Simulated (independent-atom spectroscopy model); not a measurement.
KAgF₄: electron backscattering and penetration

Material: KAgF₄, density 3.75 g/cm³ (from a cell in the Crystallography Open Database). Monte Carlo simulation with 6000 electron tracks, free-atom Dirac elastic cross sections and the Joy-Luo stopping power; no straggling, secondaries or channelling.

Beam tilt 0° from the normal.

```
beam (keV)  backscatter coefficient  mean exit energy / beam energy  depth holding 99 % of tracks (nm)  median deposition depth (nm)  radius holding 90 % of exits (nm)
         2                     0.25                            0.68                                 64                            21                                 30
        10                     0.26                            0.67                                760                           250                                440
        30                     0.28                            0.67                               4800                          1500                               2800
```

Run: 1.1 s of CPU time on 1 thread of Intel(R) Xeon(R) Processor @ 2.60GHz (shared host), peak memory 0.87 GiB.
